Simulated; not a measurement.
The system is CaCo2As2.

```
As Co Ca
1.0
    -2.00436    2.00436    5.04701
     2.00436   -2.00436    5.04701
     2.00436    2.00436   -5.04701
As Co Ca
2 2 1
Direct
  0.63652 0.63652 0.00000
  0.36348 0.36348 0.00000
  0.25000 0.75000 0.50000
  0.75000 0.25000 0.50000
  0.00000 0.00000 0.00000
```

The cell is a database's computed one.

Alike in all runs: program unnamed; functional PBE; potentials or basis built-in PAW; cutoff 420 eV (not typed: the program's choice for these potentials); k mesh 9 × 9 × 9; occupations fermi-dirac, width 0.05 eV.

The same cell was started in several ways:

```tsv
start	free energy over the lowest (meV/atom)	net moment (μB)	site or absolute moments (μB)	gap
collinear spin, ferrimagnetic start of up to 2 μB	0.0	1.35	As +0.01; Co +0.66; Ca +0.01	none (metal or under the smearing width)
no spin polarisation	20.9	-	-	none (metal or under the smearing width)
collinear spin, random start of up to 1.62 μB	0.0	-1.35	As -0.01; Co -0.66; Ca -0.01	none (metal or under the smearing width)
collinear spin, antiferromagnetic start of up to 2 μB	0.0	-1.35	As -0.01; Co -0.66; Ca -0.01	none (metal or under the smearing width)
collinear spin, ferromagnetic start of up to 2 μB	0.0	1.35	As +0.01; Co +0.66; Ca +0.01	none (metal or under the smearing width)
```

Allowing spin polarisation gains 21 meV/atom. A still lower state may exist.

Caveats: the starting moments weren't kept (some runs).

Cost: 5 timed runs behind this (PBE single point; inputs of 5 atoms) needed 7.8 to 57 s of wall time each (median 53 s), on 2 threads of Arm Neoverse V1. Launch command: `dft run input.yaml --threads 2 --pin off --max-ram 5632MiB --backend cpu --events-out ev --progress --plain --runs-dir out`. The hosts were shared with other jobs. The program was a development build.
